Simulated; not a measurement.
Runs of the program on CuO. It takes space group Cc (No. 9, monoclinic). The conventional cell has a = 4.689 Å, b = 3.427 Å, c = 5.132 Å, α = 90.00°, β = 99.65°, γ = 90.00°. Cu (site symmetry 1) is surrounded by 4 O at 1.91 to 2.02 Å. O (site symmetry 1) has 4 Cu at 1.91 to 2.02 Å as nearest neighbours.

| task | level | potentials or basis | U | cell | k mesh | cutoff (eV) | points for each segment of the path | hubbard projectors | double counting | gap on the mesh (eV) | pressure (GPa) | relaxed volume (Å³/atom) | largest force (eV/Å) |
| --- | --- | --- | --- | --- | --- | --- | --- | --- | --- | --- | --- | --- | --- |
| relaxation of cell and atoms | r2SCAN+D3(BJ) | built-in PAW | - | relaxed | 10 × 10 × 5 | 500 | - | - | - | none | 0.0 | 10.60 | - |
| density of states | PBE | built-in PAW | - | as given | 10 × 10 × 5 | 420 | - | - | - | none | 5.7 | - | 0.76 |
| band structure | PBE | JTH PAW | - | as given | 10 × 10 × 5 | 1380 | 14 | - | - | none | 6.0 | - | (a) |
| single point | PBE | built-in PAW | - | as given | 10 × 10 × 5 | 500 | - | - | - | none | 5.7 | - | 0.76 |
| relaxation of cell and atoms | LDA+U | built-in PAW | Cu d U = 4.5 eV | relaxed | 10 × 10 × 5 | 420 | - | ortho-atomic (the default) | fll (the default) | none | 0.0 | 10.40 | - |
| phonons | PBEsol | built-in PAW | - | as given | 8 × 8 × 5 | 420 | - | - | - | none | - | - | - |

Alike in all rows: no spin polarisation; smearing fermi-dirac 0.05 eV.

Q: Estimate the missing entries.

A: (a) 0.77.

Caveats: the run has no spin polarisation; semilocal functionals often make such compounds metallic where correlation or magnetic order opens a gap, which also shifts bond lengths (some runs); the PAW data sets come from PBE, with cores solved anew for the run's functional, which leaves a small shift of forces and pressure (some runs); the plane-wave basis is chosen anew once the cell has moved, so the energies of steps on either side of that aren't comparable (some runs); pairwise dispersion overbinds metals, which lowers pressure and volume (some runs); the dispersion damping was fitted for another functional or another form of the correction (some runs); U without spin polarisation on a metal has little footing (some runs).

A gap of «none» marks a metal or a gap under the smearing width.

Cost: 6 timed runs behind this took 9.2 s to 6.1 min of wall time each (median 74 s), on 2 threads of Arm Neoverse V1. For example: PBE single point (4 atoms), 9.2 s; PBE band structure (4 atoms), 70 s; PBEsol phonon run, 78 s; LDA+U cell relaxation (4 atoms), 4.7 min; r2SCAN+D3(BJ) cell relaxation (4 atoms), 6.1 min. Launch command: `dft run input.yaml --threads 2 --pin off --max-ram 5632MiB --backend cpu --events-out ev --progress --plain --runs-dir out`. The times give a sense of scale, and aren't a controlled comparison. The hosts were shared, and the program was a development build.
